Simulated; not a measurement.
The system is CuF2.

```
CELL_PARAMETERS angstrom
3.32000 0.00000 0.00000
0.00000 4.54000 0.00000
-2.78687 0.00000 4.55893
ATOMIC_POSITIONS crystal
Cu 0.00000 0.50000 0.50000
Cu 0.00000 0.00000 0.00000
F 0.25600 0.20000 0.80000
F 0.74400 0.70000 0.70000
F 0.74400 0.80000 0.20000
F 0.25600 0.30000 0.30000
```

* Program: an electronic-structure code
* Task: relaxation of cell and atoms
* Functional: LDA
* Potentials or basis: built-in PAW
* Cutoff: 420 eV (not typed: the program's choice for these potentials)
* k mesh: 9 × 6 × 6
* Occupations: fermi-dirac, width 0.05 eV
* Spin: no spin polarisation

At the start: volume 11.45 Å³/atom.

Problem. How do energy, volume and symmetry change on relaxing?

Solution. It ends after 15 steps and the volume is 10.64 Å³/atom (-7.1 %); space group P2_1/c (No. 14, to 0.05 Å).

Step by step:
```csv
step,energy change (eV),largest force (eV/Å),volume (Å³)
1,0.0000,0.2613,68.72
2,-0.0866,0.1857,66.77
3,-0.1368,0.0780,64.43
4,-0.1377,0.0439,64.58
5,-0.1405,0.0286,64.36
6,-0.1407,0.0045,64.39
7,-0.1407,0.0000,64.38
8,-0.1230,0.0009,64.38
9,-0.1283,0.0097,63.81
10,-0.1278,0.0004,63.90
11,-0.1246,0.0004,63.90
12,-0.1252,0.0002,63.84
13,-0.1248,0.0002,63.84
14,-0.1250,0.0002,63.81
15,-0.1248,0.0002,63.81
```

Final structure:
```xyz
6
Lattice="3.1043 0.0000 -0.0696 0.0000 4.5422 0.0000 -2.7013 0.0000 4.5862" Properties=species:S:1:pos:R:3 pbc="T T T"
Cu   -1.3507    2.2711    2.2931
Cu    0.0000    0.0000    0.0000
F    -1.3271    0.9337    3.6232
F     0.3794    3.2048    3.1865
F     1.7301    3.6085    0.8934
F     0.0235    1.3374    1.3301
```

Caveat: the plane-wave basis is chosen anew once the cell has moved, so the energies of steps on either side of that aren't comparable; the pressure holds a Pulay correction of +1.1 GPa for the finite cutoff; the run has no spin polarisation; the PAW data sets come from PBE, with cores solved anew for the run's functional, which leaves a small shift of forces and pressure.

A run of the LDA cell relaxation behind this (6 atoms in its input) took 3.7 min of wall time on 2 threads of Arm Neoverse N1, with a peak memory of 0.5 GiB. Command: `dft run input.yaml --threads 2 --pin off --max-ram 5632MiB --backend cpu --events-out ev --progress --plain --runs-dir out`. The host was shared, and the program was a development build.
